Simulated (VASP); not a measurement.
The system is BeCo.

```
Co Be
1.0
     2.60600    0.00000    0.00000
     0.00000    2.60600    0.00000
     0.00000    0.00000    2.60600
Co Be
1 1
Direct
  0.50000 0.50000 0.50000
  0.00000 0.00000 0.00000
```

| Item | Value |
| --- | --- |
| Program | VASP 6.6.1 |
| Task | single point |
| Functional | PBE |
| Potentials or basis | VASP PAW PBE potentials, release 64 (Co, Be) |
| Cutoff | 520 eV |
| k mesh | 10 × 10 × 10 |
| Occupations | fermi-dirac, width 0.05 eV |
| Spin | collinear spin, ferromagnetic start |
| Starting moments | [2.0, 0.0] μB |

On this cell: pressure -3.0 GPa; largest force zero by symmetry; net moment 0.40 μB per cell; site moments Co +0.42; Be -0.02 μB; band gap on the k mesh none (metal or under the smearing width).

The same run follows on a disturbed copy (atoms moved at random, drawn with an rms of 0.05 Å):

```
CELL_PARAMETERS angstrom
2.60600 0.00000 0.00000
0.00000 2.60600 0.00000
0.00000 0.00000 2.60600
ATOMIC_POSITIONS crystal
Co 0.49708 0.50380 0.50797
Be 0.99031 0.99964 0.98884
```

Q: What changes?

A: The energy (extrapolated to zero smearing) moves by +5.4 meV/atom; pressure -2.7 GPa; largest force 0.403 eV/Å; net moment 0.39 μB per cell; site moments Co +0.42; Be -0.02 μB; band gap on the k mesh none (metal or under the smearing width).

Forces on the atoms (eV/Å):
```
Co  -0.132 -0.082 -0.371
Be   0.132  0.082  0.371
```

Stress tensor (GPa, compression positive):
```
-2.68  0.03  0.14
 0.03 -2.66  0.09
 0.14  0.09 -2.88
```

Time and hardware: of two timed runs behind this (PBE single point; inputs of 2 atoms), the shorter took 27 s of wall time and the longer 2.6 min, on one MPI rank of Intel Xeon Platinum 8559C (Emerald Rapids). Launch command: `mpirun -np 1 vasp_std > vasp.out`. The hosts were shared with other jobs, which can slow a run.
